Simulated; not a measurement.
NiTe2, one cell by several methods

```
CELL_PARAMETERS angstrom
3.86100 0.00000 0.00000
-1.93050 3.34372 0.00000
0.00000 0.00000 5.29700
ATOMIC_POSITIONS crystal
Ni 0.00000 0.00000 0.00000
Te 0.33333 0.66667 0.25000
Te 0.66667 0.33333 0.75000
```

Atoms are numbered in the order listed.

The cell is COD entry 9009113, as deposited and not checked against the literature; nothing was relaxed. It differs from other determinations.

No spin–orbit coupling, which matters for the heavy atoms here.

Methods: DFT, PBE, PAW with the program's default frozen-core files, scalar-relativistic; DFT, PBE, all-electron PAW with datasets made for the crystal, scalar-relativistic; DFT, PBE, all-electron LAPW, scalar-relativistic.

For PAW: a Γ-centred 12×12×8 k mesh, Fermi–Dirac smearing of 0.03 eV, cutoff 420 eV, spin-polarised from start moments Ni1 1.5 μB (the moments died away, and the run ended non-magnetic). The crystal-made all-electron datasets (AE datasets) take a cutoff of 280 eV at this cell. LAPW targets a basis error of 1 meV/atom. The runs share mesh, smearing and spin set-up. Plane-wave (PAW) pressures include the program's estimate of the Pulay term.

Stress and pressure are positive in compression.

Spin–orbit coupling is left out, which moves gradients at and beside heavy atoms by some per cent and at worst by a factor of two.

In a metal, gradients converge slowly with the k mesh: the values move by tens of per cent from one mesh to another, at times in sign, so only the comparison on one mesh counts.

Levels count from the Fermi level.

```json
{"quantity": "pressure (GPa)", "PAW": "0.94", "AE datasets": "0.94", "LAPW": "0.94"}
{"quantity": "stress xx (GPa)", "PAW": "1.14", "AE datasets": "1.14", "LAPW": "1.14"}
{"quantity": "stress zz (GPa)", "PAW": "0.56", "AE datasets": "0.56", "LAPW": "0.56"}
{"quantity": "force on Te2, z (eV/Å)", "PAW": "-0.075", "AE datasets": "-0.077", "LAPW": "-0.077"}
{"quantity": "highest filled level at A (eV)", "PAW": "-0.257", "AE datasets": "-0.258", "LAPW": "-0.258"}
{"quantity": "lowest empty level at A (eV)", "PAW": "1.660", "AE datasets": "1.660", "LAPW": "1.660"}
{"quantity": "highest filled level at Γ (eV)", "PAW": "-1.668", "AE datasets": "-1.670", "LAPW": "-1.670"}
{"quantity": "lowest empty level at Γ (eV)", "PAW": "0.291", "AE datasets": "0.289", "LAPW": "0.289"}
{"quantity": "highest filled level at L (eV)", "PAW": "-0.436", "AE datasets": "-0.437", "LAPW": "-0.436"}
{"quantity": "lowest empty level at L (eV)", "PAW": "0.411", "AE datasets": "0.411", "LAPW": "0.411"}
{"quantity": "field gradient Vzz at Ni1 (10²¹ V/m²)", "PAW": "1.11", "AE datasets": "1.10", "LAPW": "–"}
{"quantity": "field gradient Vzz at Te2 (10²¹ V/m²)", "PAW": "9.46", "AE datasets": "9.58", "LAPW": "–"}
```

PAW's pressure differs from the LAPW value by about 0.01 GPa or less.

Run times: 3 timed runs behind this (inputs of 3 atoms) took 66 s to 5.1 min of wall time each, on one thread (processor not recorded). The program was a development build.
